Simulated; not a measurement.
Superlattices of relaxed bulk MnS (F-43m, not its usual structure, 22.48 Å³/atom, gap on the mesh 0.00 eV) and ZnS in the same structure; m/n counts planes of the exchanged element, first for MnS. Cell and atoms are relaxed, and the formation energy counts from both relaxed end members.

These are results of an electronic-structure code, DFT PBE, scalar-relativistic, plane waves, PAW, not measurements.

Cutoff 420 eV; k points 10×10×4 on the computed 12-atom cell (Γ-centred); Gaussian smearing, width 0.10 eV; collinear spin from starting moments 4.63 0 0.14 0.14 0 0 0.14 0.14 0 0 0.14 0.14 μB.

Start (1/5 along [001]):

```xyz
12
Lattice="3.8729 0.0000 0.0000 0.0000 3.8729 0.0000 0.0000 0.0000 16.4313" Properties=species:S:1:pos:R:3 pbc="T T T"
Mn    0.0000    0.0000    0.0000
Zn    1.9364    1.9364    2.7385
S     0.0000    1.9364    1.3693
S     1.9364    3.8729    4.1078
Zn    0.0000    0.0000    5.4771
Zn    1.9364    1.9364    8.2156
S     0.0000    1.9364    6.8464
S     1.9364    3.8729    9.5849
Zn    0.0000    0.0000   10.9542
Zn    1.9364    1.9364   13.6927
S     0.0000    1.9364   12.3234
S     1.9364    3.8729   15.0620
```

Q: What does the relaxation give?

A: The free energy falls by 3 meV/atom.

* formation energy (meV/atom): -6.7
* volume (Å³/atom): 20.46
* gap on the mesh (eV): 0.98
* size of the moment (μB per cell): 5.00

Relaxed structure:
```yaml
crystal:
  lattice:
    - [3.86424, 0.00000, 0.00000]
    - [0.00000, 3.86424, 0.00000]
    - [0.00000, 0.00000, 16.43842]
  atoms:
    - { symbol: Mn, position: [0.00000, 0.00000, 0.00000] }
    - { symbol: Zn, position: [0.50000, 0.50000, 0.17048] }
    - { symbol: S, position: [0.00000, 0.50000, 0.08765] }
    - { symbol: S, position: [0.50000, 0.00000, 0.25283] }
    - { symbol: Zn, position: [0.00000, 0.00000, 0.33521] }
    - { symbol: Zn, position: [0.50000, 0.50000, 0.50000] }
    - { symbol: S, position: [0.00000, 0.50000, 0.41761] }
    - { symbol: S, position: [0.50000, 0.00000, 0.58239] }
    - { symbol: Zn, position: [0.00000, 0.00000, 0.66479] }
    - { symbol: Zn, position: [0.50000, 0.50000, 0.82952] }
    - { symbol: S, position: [0.00000, 0.50000, 0.74717] }
    - { symbol: S, position: [0.50000, 0.00000, 0.91235] }
```

The cell holds one magnetic atom, so it can only be ferromagnetic; an antiferromagnetic order may lie lower.

Time: 11 min on 2 threads of Arm Neoverse V2, with other jobs on the host, peak memory 1.6 GiB.